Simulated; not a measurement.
## Fe: stiffness from a series of strains

```xyz
1
Lattice="0.0000 1.9417 1.9651 1.4984 0.0000 1.9651 1.4984 1.9417 0.0000" Properties=species:S:1:pos:R:3 pbc="T T T"
Fe    0.0000    0.0000    0.0000
```

Conventional cell: a = 2.997 Å, b = 3.883 Å, c = 3.930 Å, α = 90.00°, β = 90.00°, γ = 90.00°. Around Fe (atom 1) lie 12 Fe at 2.45 to 2.76 Å.

Structure from Materials Project entry mp-1271068 (possibly hypothetical), not relaxed further.

The magnetic state is the one reached from the start moments; no search over orders was made, so it needn't be the ground state.

All numbers below come from DFT, PBE, all-electron LAPW, scalar-relativistic.

Numerical set-up: a Γ-centred 16×16×16 k mesh, Fermi–Dirac smearing of 0.05 eV, basis error target 0.5 meV/atom, spin-polarised from start moments Fe 3 μB.

The strain is applied along the Cartesian axes of the cell as listed (the other components stay zero). Fractional coordinates are held (clamped ions).

σ is the change of stress from the unstrained cell, whose pressure is -0.61 GPa (positive in compression); in σ tension is positive, so slopes are stress–strain coefficients at that pressure. In a metal the k mesh adds noise.

Only quantities that a quadratic follows smoothly over the whole series are listed; rougher ones are left out.

```tsv
εzz	σzz (GPa)	σxx (GPa)
-0.0300	-9.54	-4.77
-0.0200	-6.15	-3.01
-0.0100	-2.97	-1.41
0.0000	0.00	0.00
0.0100	2.73	1.24
0.0300	7.64	3.30
```

(1) Fit the series and read off the stiffness at zero strain.

(2) One run, at εzz = 0.0200, is withheld. Predict its row.

Answers

(1) Least-squares fits y = p0 + p1 x + p2 x² to the rows give σzz (GPa): p1 = 286, p2 = -1000; σxx (GPa): p1 = 134, p2 = -810. So C33 = 286 GPa and C13 = 134 GPa, for these axes.

(2) The fits give 5.30, 2.36; the run gave 5.24, 2.34.

Run times: 7 timed runs behind this took 64 s to 2.4 min of wall time each (median 83 s), on one thread of various Arm Neoverse and Intel Xeon processors. Launch command: `dft run input.yaml --threads 1 --pin off --max-ram 3072MiB --backend cpu --events-out ev --progress --plain --runs-dir out`. The hosts were shared, so the times are rough. The program was a development build.
